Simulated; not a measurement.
Migration of Cu in BN

Level of theory: DFT PBE+D3(BJ), scalar-relativistic, plane waves, PAW. Run with 420 eV cutoff, 2×2×2 k-mesh, shifted by half a step, Gaussian smearing of 0.02 eV, no spin polarisation.

Host crystal, relaxed:

```yaml
crystal:
  lattice:
    - [1.25306, 0.72345, 3.29488]
    - [-1.25306, 0.72345, 3.29488]
    - [0.00000, -1.44691, 3.29488]
  atoms:
    - { symbol: B, position: [0.99970, 0.99970, 0.99970] }
    - { symbol: N, position: [0.33274, 0.33274, 0.33274] }
```

In a supercell of 32 host sites with charge +1, interstitial Cu hops to an equivalent place, moving 1.91 Å between the relaxed ends. Climbing-image nudged elastic band at fixed cell with images 0 (start) to 6 (end), the path measured over all atoms, converged to 0.05 eV/Å; the order of the saddle wasn't checked, and the small cell leaves errors of about a tenth of an eV.

Supercell rows in host cell vectors: -1 3 -1; -1 -1 3; 3 -1 -1. Cu was set at (0.188, 0.500, 0.812) of the host cell.

At the relaxed start Cu has 1 N at 1.95 Å, 1 N at 2.06 Å, 1 B at 2.22 Å, 2 B at 2.23 Å, 1 N at 2.39 Å, 1 N at 2.40 Å, 3 B at 2.51 Å.

Q: How high is the barrier, and where does the atom pass?

A: 0.17 eV at image 3, where Cu has 1 N at 1.95 Å, 1 B at 2.01 Å, 1 B at 2.21 Å, 2 N at 2.22 Å, 2 B at 2.48 Å, 1 N at 2.58 Å.

Cost: 1 run of about 9 core-minutes, on Arm Neoverse V2 (shared hosts).